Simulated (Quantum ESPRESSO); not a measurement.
# KNbO3 (Pm-3m) in Quantum ESPRESSO: single point with PBEsol

Aim: the single point of KNbO3 with PBEsol.

Program: Quantum ESPRESSO 7.5. These are calculated values, not measurements. Logs are shortened: lines on timing, memory, paths and dates and some standing lists are left out, and cuts for length are marked.

### 1 The crystal as given

The structure is cubic, space group Pm-3m (No. 221). Conventional cell: a = 4.029 Å, b = 4.029 Å, c = 4.029 Å, α = 90.00°, β = 90.00°, γ = 90.00°. Around Nb (site symmetry m-3m) lie 6 O at 2.01 Å. Around K (site symmetry m-3m) lie 12 O at 2.85 Å. O (site symmetry 4/mmm) is surrounded by 2 Nb at 2.01 Å.

Measurements of this composition are mostly on another form, of space group No. 38.

### 2 Single point, PBEsol

The input, scf.in:

```
&CONTROL
  calculation = 'scf'
  prefix = 'pwscf'
  outdir = './tmp'
  pseudo_dir = './pseudo'
/
&SYSTEM
  ibrav = 0
  A = 4.02918278
  nat = 5
  ntyp = 3
  ecutwfc = 59
  nbnd = 28
  occupations = 'smearing'
  smearing = 'fd'
  degauss = 0.00367493
  force_symmorphic = .true.
/
&ELECTRONS
  conv_thr = 1d-09
  electron_maxstep = 120
  mixing_beta = 0.5
/
ATOMIC_SPECIES
Nb    92.9064 Nb.upf
K     39.0983 K.upf
O     15.9990 O.upf
CELL_PARAMETERS alat
   1.0000000000    0.0000000000    0.0000000000
   0.0000000000    1.0000000000    0.0000000000
   0.0000000000    0.0000000000    1.0000000000
ATOMIC_POSITIONS alat
Nb     0.5000000000    0.5000000000    0.5000000000
K      0.0000000000    0.0000000000    0.0000000000
O      0.5000000000    0.5000000000    0.0000000000
O      0.5000000000    0.0000000000    0.5000000000
O      0.0000000000    0.5000000000    0.5000000000
K_POINTS automatic
6 6 6 0 0 0
```

The input, nscf.in:

```
&CONTROL
  calculation = 'nscf'
  prefix = 'pwscf'
  outdir = './tmp'
  pseudo_dir = './pseudo'
/
&SYSTEM
  ibrav = 0
  A = 4.02918278
  nat = 5
  ntyp = 3
  ecutwfc = 59
  nbnd = 40
  occupations = 'fixed'
  force_symmorphic = .true.
/
&ELECTRONS
  conv_thr = 1d-08
  diago_full_acc = .true.
  diago_thr_init = 1d-06
/
ATOMIC_SPECIES
Nb    92.9064 Nb.upf
K     39.0983 K.upf
O     15.9990 O.upf
CELL_PARAMETERS alat
   1.0000000000    0.0000000000    0.0000000000
   0.0000000000    1.0000000000    0.0000000000
   0.0000000000    0.0000000000    1.0000000000
ATOMIC_POSITIONS alat
Nb     0.5000000000    0.5000000000    0.5000000000
K      0.0000000000    0.0000000000    0.0000000000
O      0.5000000000    0.5000000000    0.0000000000
O      0.5000000000    0.0000000000    0.5000000000
O      0.0000000000    0.5000000000    0.5000000000
K_POINTS automatic
6 6 6 0 0 0
```

Potentials or basis: PseudoDojo 0.4.1 SR PBEsol standard.

Started as:

```sh
> OMP_NUM_THREADS=1 pw.x -in scf.in > scf.out
> OMP_NUM_THREADS=1 pw.x -in nscf.in > nscf.out
```

scf.out:

```text
This program is part of the open-source Quantum ESPRESSO suite
     for quantum simulation of materials; please cite
[... 9 lines left out ...]
     --------------------
     sticks:   dense  smooth     PW     G-vecs:    dense   smooth      PW
     Sum        1093    1093    325                27081    27081    4385

     Using Slab Decomposition

     bravais-lattice index     =            0
     lattice parameter (alat)  =       7.6141  a.u.
     unit-cell volume          =     441.4154 (a.u.)^3
     number of atoms/cell      =            5
     number of atomic types    =            3
     number of electrons       =        40.00
     number of Kohn-Sham states=           28
     kinetic-energy cutoff     =      59.0000  Ry
     charge density cutoff     =     236.0000  Ry
     scf convergence threshold =      1.0E-09
     mixing beta               =       0.5000
     number of iterations used =            8  plain     mixing
     Exchange-correlation= PBESOL
                           (   1   4  10   8   0   0   0)

     celldm(1)=   7.614052  celldm(2)=   0.000000  celldm(3)=   0.000000
     celldm(4)=   0.000000  celldm(5)=   0.000000  celldm(6)=   0.000000

     crystal axes: (cart. coord. in units of alat)
               a(1) = (   1.000000   0.000000   0.000000 )
               a(2) = (   0.000000   1.000000   0.000000 )
               a(3) = (   0.000000   0.000000   1.000000 )

     reciprocal axes: (cart. coord. in units 2 pi/alat)
               b(1) = (  1.000000  0.000000  0.000000 )
               b(2) = (  0.000000  1.000000  0.000000 )
               b(3) = (  0.000000  0.000000  1.000000 )

     PseudoPot. # 1 for Nb read from file:
     Nb.upf
     Pseudo is Norm-conserving + core correction, Zval = 13.0
     Generated using ONCVPSP code by D. R. Hamann
     Using radial grid of 1660 points,  6 beta functions with:
                l(1) =   0
                l(2) =   0
                l(3) =   1
                l(4) =   1
                l(5) =   2
                l(6) =   2

     PseudoPot. # 2 for K  read from file:
     K.upf
     Pseudo is Norm-conserving + core correction, Zval =  9.0
     Generated using ONCVPSP code by D. R. Hamann
     Using radial grid of 2250 points,  6 beta functions with:
                l(1) =   0
                l(2) =   0
                l(3) =   1
                l(4) =   1
                l(5) =   2
                l(6) =   2

     PseudoPot. # 3 for O  read from file:
     O.upf
     Pseudo is Norm-conserving + core correction, Zval =  6.0
     Generated using ONCVPSP code by D. R. Hamann
     Using radial grid of  936 points,  5 beta functions with:
                l(1) =   0
                l(2) =   0
                l(3) =   1
                l(4) =   1
                l(5) =   2

     atomic species   valence    mass     pseudopotential
     Nb               13.00    92.90640     Nb( 1.00)
     K                 9.00    39.09830     K ( 1.00)
     O                 6.00    15.99900     O ( 1.00)

     48 Sym. Ops., with inversion, found

   Cartesian axes

     site n.     atom                  positions (alat units)
         1        Nb     tau(   1) = (   0.5000000   0.5000000   0.5000000  )
         2        K      tau(   2) = (   0.0000000   0.0000000   0.0000000  )
         3        O      tau(   3) = (   0.5000000   0.5000000   0.0000000  )
         4        O      tau(   4) = (   0.5000000   0.0000000   0.5000000  )
         5        O      tau(   5) = (   0.0000000   0.5000000   0.5000000  )

     number of k points=    20  Fermi-Dirac smearing, width (Ry)=  0.0037
                       cart. coord. in units 2pi/alat
        k(    1) = (   0.0000000   0.0000000   0.0000000), wk =   0.0092593
        k(    2) = (   0.0000000   0.0000000   0.1666667), wk =   0.0555556
        k(    3) = (   0.0000000   0.0000000   0.3333333), wk =   0.0555556
        k(    4) = (   0.0000000   0.0000000  -0.5000000), wk =   0.0277778
        k(    5) = (   0.0000000   0.1666667   0.1666667), wk =   0.1111111
        k(    6) = (   0.0000000   0.1666667   0.3333333), wk =   0.2222222
[... 12 lines left out ...]
        k(   19) = (   0.3333333  -0.5000000  -0.5000000), wk =   0.0555556
        k(   20) = (  -0.5000000  -0.5000000  -0.5000000), wk =   0.0092593

     Dense  grid:    27081 G-vectors     FFT dimensions: (  40,  40,  40)

     Check: negative core charge=   -0.000039

     Initial potential from superposition of free atoms

     starting charge      39.9789, renormalised to      40.0000
     Starting wfcs are   27 randomized atomic wfcs +    1 random wfcs

     Self-consistent Calculation

     iteration #  1     ecut=    59.00 Ry     beta= 0.50
     Davidson diagonalization with overlap
     ethr =  1.00E-02,  avg # of iterations =  5.7

     total energy              =    -282.96996364 Ry
     estimated scf accuracy    <       2.27560189 Ry
[... 85 lines left out ...]
     iteration # 14     ecut=    59.00 Ry     beta= 0.50
     Davidson diagonalization with overlap
     ethr =  4.06E-12,  avg # of iterations =  1.1

     End of self-consistent calculation

          k = 0.0000 0.0000 0.0000 (  3407 PWs)   bands (ev):

   -46.7794 -22.8580 -22.8580 -22.8580 -19.0360  -8.9241  -8.4741  -8.4741
    -2.6496  -2.6496  -2.6496   5.8342   5.8342   5.8342   7.0518   7.0518
     7.0518   7.4277   7.4277   7.4277   9.5599   9.5599   9.5599  13.2905
    13.2905  14.5638  16.0483  16.0483
[... 52 lines left out ...]
   -46.7758 -22.9769 -22.9454 -22.8496 -19.0022  -8.6460  -7.8942  -7.6109
    -2.6452  -2.6224  -2.5697   2.9674   3.8085   3.9410   5.3696   5.4773
     6.6006   6.6118   6.6955   7.8497  11.6033  12.1650  12.8382  14.4567
    17.7823  17.9899  18.2276  18.5494

          k = 0.0000-0.5000-0.5000 (  3388 PWs)   bands (ev):

   -46.7753 -22.9759 -22.9759 -22.8498 -18.9996  -8.6131  -7.6251  -7.6251
    -2.6536  -2.6536  -2.5545   2.8050   3.2407   3.6623   5.3055   5.3055
     6.5480   6.6887   6.6887   8.0535  12.1704  12.1704  13.1969  14.5629
    17.9157  18.3652  18.7510  19.6430
[... 31 lines left out ...]
   -46.7752 -22.9757 -22.9441 -22.8808 -18.9989  -8.4081  -7.8747  -7.6002
    -2.7209  -2.6749  -2.6027   2.9668   3.8021   4.0453   4.8955   5.0425
     5.6079   7.1571   7.1638   7.8555  11.8650  12.3664  12.8642  15.5969
    17.7048  17.8839  18.1008  18.5517

          k = 0.1667-0.5000-0.5000 (  3392 PWs)   bands (ev):

   -46.7748 -22.9750 -22.9750 -22.8804 -18.9962  -8.3718  -7.6063  -7.6063
    -2.7126  -2.7126  -2.6432   2.8086   3.2340   3.8134   4.9026   4.9026
     5.5410   7.1930   7.1930   8.0632  12.3830  12.3830  13.2246  15.6944
    17.6990  18.4220  18.4221  18.6175
[... 10 lines left out ...]
   -46.7742 -22.9738 -22.9415 -22.9411 -18.9923  -7.9238  -7.7970  -7.5784
    -2.8213  -2.7793  -2.7155   2.9480   3.5647   4.1408   4.1929   4.4331
     4.6416   7.6665   7.7753   7.9135  12.5217  12.8752  12.9471  17.1559
    17.3879  17.5224  17.8020  18.3719

          k = 0.3333-0.5000-0.5000 (  3376 PWs)   bands (ev):

   -46.7737 -22.9724 -22.9724 -22.9402 -18.9891  -7.8426  -7.5674  -7.5674
    -2.8308  -2.8308  -2.8106   2.8156   3.1290   4.0054   4.1112   4.4303
     4.4303   7.8445   7.8445   8.0812  12.9341  12.9341  13.2793  16.9408
    17.3566  17.3566  17.9924  18.7569

          k =-0.5000-0.5000-0.5000 (  3328 PWs)   bands (ev):

   -46.7731 -22.9689 -22.9689 -22.9689 -18.9853  -7.5471  -7.5471  -7.5471
    -2.8899  -2.8899  -2.8899   2.8212   2.8212   3.5809   4.2587   4.2587
     4.2587   8.0954   8.0954   8.0954  13.3078  13.3078  13.3078  16.8740
    16.8740  18.5890  18.7652  18.7652

     the Fermi energy is     8.8396 ev

!    total energy              =    -283.82585642 Ry
     estimated scf accuracy    <          7.3E-11 Ry
     smearing contrib. (-TS)   =      -0.00000000 Ry
     internal energy E=F+TS    =    -283.82585641 Ry

     The total energy is F=E-TS. E is the sum of the following terms:
     one-electron contribution =     -72.77640175 Ry
     hartree contribution      =      57.50300735 Ry
     xc contribution           =     -63.29204763 Ry
     ewald contribution        =    -205.26041438 Ry

     convergence has been achieved in  14 iterations

=------------------------------------------------------------------------------=
   JOB DONE.
=------------------------------------------------------------------------------=
```

Run time: 48 s. Hardware: 1 thread of Arm Neoverse V2, shared host; peak memory 0.08 GiB.

Results:

| Quantity | Value |
| --- | --- |
| Band gap on the k mesh, mean-field level | 1.46 eV, indirect (least direct gap 2.13 eV) |

A k mesh can miss the band edges. PBEsol gaps usually lie below the measured ones, often by a third to a half.
